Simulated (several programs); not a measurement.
# Many methods on one cell: B₂O₃ (Cmc2_1)

B₂O₃ (Cmc2_1) from a database of computed structures, relaxed with r2SCAN in the unnamed code, was computed with several methods. The symmetry is Cmc2_1 (No. 36, orthorhombic); conventional cell a = 7.808 Å, b = 4.617 Å, c = 4.132 Å, 7.45 Å³ an atom. B has 4 O at 1.38–1.51 Å; O has 2 B at 1.38 Å; O has 3 B at 1.49–1.51 Å. (Simulation; spin polarisation is off.)

```
B O
1.0
     3.90416   -2.30845    0.00000
     3.90416    2.30845    0.00000
     0.00000    0.00000    4.13202
B O
4 6
Direct
  0.32418 0.00592 0.43220
  0.67582 0.99408 0.93220
  0.00592 0.32418 0.93220
  0.99408 0.67582 0.43220
  0.24535 0.75465 0.49971
  0.75465 0.24535 0.99971
  0.66049 0.92124 0.58165
  0.33951 0.07876 0.08165
  0.92124 0.66049 0.08165
  0.07876 0.33951 0.58165
```

Gaps and times are for a single point on this cell; volume and bulk modulus come from each method's own relaxation or energy curve at fixed shape, which is too stiff where a cell has free coordinates or axes. Times are rough, from shared hosts (Arm Neoverse V1; Intel Xeon Processor @ 2.70GHz). A double dagger marks a value from a curve with shape and coordinates held. PM6 (MOPAC), PM7 (MOPAC), GFN1-xTB (tblite), GFN2-xTB (tblite) treat a cluster of cells at its zone centre, which samples few k points: where these miss a band edge, the gap comes out too large for that reason alone. Gaps from k meshes are read at a limited set of points (mesh, symmetry points, PBE's band edges), so each method's own least gap may be somewhat smaller. xTB and the PM methods were fitted mostly to molecules, and can miss a solid's gap by electronvolts. Minimal bases can be far off for gaps. Times of the plane-wave ladder aren't listed, since it ran on unlike processors and cards. GLLB-SC's gap includes the derivative discontinuity. d marks a direct gap, i an indirect one (no mark: not told apart), a dash a value that wasn't computed or didn't pass its checks.

```tsv
method	kind	gap (eV)	own volume (Å³/atom)	bulk modulus (GPa)	atoms computed	processor time
PBEsol	semilocal	–	7.48	–	10	–
GFN1-xTB (tblite)	tight binding	10.26	7.77‡	282‡	cluster	–
light PBE (260 eV and a coarse mesh)	light plane-wave	8.44 i	–	–	10	2.3 s
PM7 (MOPAC)	semi-empirical	10.27	7.64‡	330‡	cluster	–
PM6 (MOPAC)	semi-empirical	9.87	–	–	cluster	–
GFN2-xTB (tblite)	tight binding	8.73	7.74‡	252‡	cluster	–
LDA	semilocal	8.37 i	7.28	–	10	–
PBE	semilocal	8.63 i	7.66	268‡	10	–
PBE/SZV (CP2K)	small basis	9.80 i	–	–	10	–
r2SCAN	semilocal	9.36 i	7.45	291‡	10	–
PBE/DZVP (CP2K)	small basis	8.81 i	7.69‡	263‡	10	–
GLLB-SC (GPAW)	model potential	12.55	–	–	10	–
LC-ωPBE	hybrid	16.50 i	–	–	10	–
HSE06	hybrid	10.63 i	–	–	10	–
PBE0	hybrid	11.40 i	–	–	10	–
DDH-PBE0	hybrid	12.32 i	–	–	10	–
```

Against HSE06 (10.63 eV) and with closed or daggered gaps left aside, the nearest gap at the points sampled is that of PM7 (MOPAC) (-0.36 eV) and the farthest that of LC-ωPBE (+5.87 eV). HSE06 is only a yardstick of convenience: for gaps this wide it usually falls short of measured ones, so a larger value can be the better one.

Volumes against r2SCAN's: PBEsol +0.5 %, LDA -2.2 %, PBE +2.8 %.
